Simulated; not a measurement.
A first try at densities of the highest filled and lowest empty bands of HfO₂, space group Fm-3m, using the Python package of the program (0.2.0).

`hfo2_partial.py`
```python
# -*- coding: utf-8 -*-
"""Densities of the top valence and bottom conduction bands of HfO2."""

import itertools
import warnings

import dft
import numpy as np

vectors = np.array([
    [0.0, 2.5575, 2.5575],
    [2.5575, 0.0, 2.5575],
    [2.5575, 2.5575, 0.0],
])
structure = (
    dft.Lattice.of(vectors)
    .atom("Hf", (0.0, 0.0, 0.0))
    .atom("O", (0.25, 0.25, 0.25))
    .atom("O", (0.75, 0.75, 0.75))
)

job = structure.calculation()
job = job.functional("pbesol", dispersion="d3bj")
job = job.pseudopotentials("paw")
job = job.basis(470)
job = job.kpoints(6, center="gamma")
job = job.relax()
job = job.elastic("clamped_ion")
job = job.occupations("fixed")
job = job.band_densities([("v3", "v1"), ("c1", "c1")])
with warnings.catch_warnings(record=True) as caught:
    warnings.simplefilter("always")
    outcome = job.run()
print("warnings raised:", sorted(w.category.__name__ for w in caught) or "none")
r = outcome.report
# share of each window within a sphere about each atom, summed on the grid
cell = np.asarray(outcome.lattice.cell_ang)
for names, window in zip([("v3", "v1"), ("c1", "c1")], outcome.band_densities().windows):
    density = window.outcome.density
    rho = density.channels[0].density_e_per_ang3
    axes = density.fft_grid_basis @ cell
    points = np.stack(np.meshgrid(*(np.arange(n) / n for n in rho.shape), indexing="ij"), axis=-1)
    print("bands", names, "electrons", np.round(window.outcome.n_electrons, 3), "peak", round(float(rho.max()), 3), "e/A^3")
    for index, site in enumerate(outcome.lattice.sites):
        offset = points - np.asarray(site.position_ang) @ np.linalg.inv(axes)
        offset -= np.round(offset)
        distance = np.min([np.linalg.norm((offset + image) @ axes, axis=-1) for image in itertools.product((-1, 0, 1), repeat=3)], axis=0)
        print(f"   {index} {site.symbol:2s} {100 * rho[distance < 1.2].sum() / rho.sum():5.1f} % within 1.2 A")
```

Output of `python hfo2_partial.py`:
```text
Traceback (most recent call last):
  File "hfo2_partial.py", line 28, in <module>
    job = job.elastic("clamped_ion")
  ...
dft.errors.InputError: .elastic: this is already a relax run, and a run has one kind. Branch from the calculation before .relax(…) to get a elastic run with the same settings
```
(Library frames cut from the traceback.)

Find the fault and give the corrected script.

The fault: two kinds of run are asked of one calculation. The correction:

```diff
--- before
+++ after
@@ -26,4 +26,2 @@
 job = job.kpoints(6, center="gamma")
-job = job.relax()
-job = job.elastic("clamped_ion")
 job = job.occupations("fixed")
```

The mended script runs so:

Output of `python hfo2_partial.py`:
```text
warnings raised: none
bands ('v3', 'v1') electrons [6.] peak 2.903 e/A^3
   0 Hf   7.8 % within 1.2 A
   1 O   43.6 % within 1.2 A
   2 O   43.6 % within 1.2 A
bands ('c1', 'c1') electrons [2.] peak 0.483 e/A^3
   0 Hf  54.6 % within 1.2 A
   1 O   10.8 % within 1.2 A
   2 O   10.8 % within 1.2 A
```

Caveats:
- The run is spin-unpolarised.
- This is a high-temperature or high-pressure form, not the ambient phase.
- Spin-orbit coupling, which matters for elements this heavy, is left out.
- The structure is a deposited one; some such entries were measured under pressure or heat, so a shift against it needn't be the functional's error alone.
- The windows are summed over all k-points with every state counted as full, the empty ones too; where a window cuts a degenerate level its bands share the weight. Values near the nuclei depend on the potentials. Spheres that overlap count density twice, so shares are no populations.
- It ran for 1.5 s on 1 thread of Arm Neoverse V2, on a shared host, peak memory 0.35 GiB.
